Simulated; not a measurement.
# La₂CN₃Cl — ¹³⁹La NMR of the central transition

Cell: a Materials Project structure (computed, not necessarily an observed phase), its atoms then relaxed with PBE in this cell.

Space group Cmmm (No. 65); a = 9.6661, b = 13.4743, c = 3.9593 Å.

```csv
site,Wyckoff,site symmetry,x,y,z
La1,4h,2mm,0.7873,0.0000,0.5000
La2,4i,m2m,0.5000,0.8621,0.0000
C,4f,..2/m,0.2500,0.2500,0.5000
N7,4g,2mm,0.3446,0.0000,0.0000
N9,8q,..m,0.3275,0.1772,0.5000
Cl,4i,m2m,0.5000,0.3782,0.0000
```

One atom of each set is listed; the run and its k-mesh use a cell of 14 atoms with edges of 8.29, 8.29, 3.96 Å.

The numbers come from a DFT calculation (PBE, plane waves and PAW, scalar-relativistic, 420 eV cutoff, Γ-centred 4×4×7 k-points, Fermi–Dirac smearing 0.02 eV).

¹³⁹La has I = 7/2 and Q = 206.0 mb (Pyykkö 2018); at 21.1 T its Larmor frequency is ν₀ = 127.9 MHz (from the bare nuclear moment; shielding lowers the observed one by a per cent or two). Only the quadrupole interaction is simulated: positions count from each site's isotropic chemical shift, and shift anisotropy, dipolar and J coupling are left out.

The La sites: La1 (2 atoms; 4 N at 2.35–2.63 Å, 4 Cl at 3.29 Å); La2 (2 atoms; 6 N at 2.39–2.64 Å, 1 Cl at 3.24 Å).

Fitted components of the simulated spectrum:

```tsv
component	|C_Q| (MHz)	η
A	45.2	0.59
B	78.5	0.31
```

(1) Which site most likely gives which component?

## Answers

(1) By the calculation, A is La2, B is La1. Like point charges on the first shell alone (each adding as 1/d³) would give the same order.

Without spin–orbit coupling (the program notes it for La) the gradients can shift by some per cent, and by up to a factor of two, as the program warns.

Run time: the run behind this (14 atoms in its input) needed 1.7 min (wall time) on one thread of Arm Neoverse V1. The command was `dft run input.yaml --threads 1 --pin off --max-ram 2560MiB --backend cpu --events-out ev --progress --plain --runs-dir out`. The host was shared, so the time is rough. The program was a development build.
